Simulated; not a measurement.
Crystal: Fe2Ni.

```xyz
6
Lattice="0.0000 3.2641 3.2641 3.2641 0.0000 3.2641 3.2641 3.2641 0.0000" Properties=species:S:1:pos:R:3 pbc="T T T"
Ni    0.0000    0.0000    0.0000
Ni    1.6321    1.6321    1.6321
Fe    4.0802    4.0802    4.0802
Fe    4.0802    2.4481    2.4481
Fe    2.4481    4.0802    2.4481
Fe    2.4481    2.4481    4.0802
```

The cell comes from a database or a generator and needn't be the stable form of this composition.

| Quantity | Value |
| --- | --- |
| Program | unnamed code |
| Task | single point |
| Functional | PBE |
| Potentials or basis | built-in PAW |
| Cutoff | 420 eV (not typed: the program's choice for these potentials) |
| k mesh | 7 × 7 × 7 |
| Occupations | fermi-dirac, width 0.05 eV |
| Spin | collinear spin, ferromagnetic start |
| Starting moments | [1.0, 1.0, 3.0, 3.0, 3.0, 3.0] μB |

On this cell: pressure 2.6 GPa; largest force zero by symmetry; net moment 9.99 μB per cell; site moments Ni +0.79; Fe +2.11 μB; band gap on the k mesh none (metal or under the smearing width).

The same run follows on a disturbed copy (atoms moved at random, drawn with an rms of 0.05 Å):

```xyz
6
Lattice="0.0000 3.2641 3.2641 3.2641 0.0000 3.2641 3.2641 3.2641 0.0000" Properties=species:S:1:pos:R:3 pbc="T T T"
Ni   -0.0286    0.0201   -0.0218
Ni    1.6479    1.6268    1.5945
Fe    4.0148    4.1248    4.1214
Fe    4.0590    2.4547    2.4537
Fe    2.4629    4.0714    2.4645
Fe    2.4459    2.4789    4.0299
```

**Question.** What changes?

**Answer.** The energy (extrapolated to zero smearing) moves by +15.3 meV/atom; pressure 3.1 GPa; largest force 1.285 eV/Å; net moment 9.90 μB per cell; site moments Ni +0.80, +0.79; Fe +2.08, +2.07 μB; band gap on the k mesh none (metal or under the smearing width).

Forces on the atoms (eV/Å):
```
Ni  -0.010 -0.030  0.094
Ni  -0.239  0.106  0.162
Fe   0.676 -0.271 -0.312
Fe   0.614  0.235  0.015
Fe  -0.474  0.715 -0.831
Fe  -0.567 -0.755  0.872
```

Stress tensor (GPa, compression positive):
```
 2.89 -0.19 -0.25
-0.19  3.11  0.10
-0.25  0.10  3.20
```

Of two timed runs behind this (PBE single point; inputs of 6 atoms), the shorter needed 9.7 s of wall time and the longer 2.7 min, on 2 threads of Arm Neoverse V2. Launch command: `dft run input.yaml --threads 2 --pin off --max-ram 5120MiB --backend cpu --events-out ev --progress --plain --runs-dir out`. The hosts were shared, and the program was a development build.
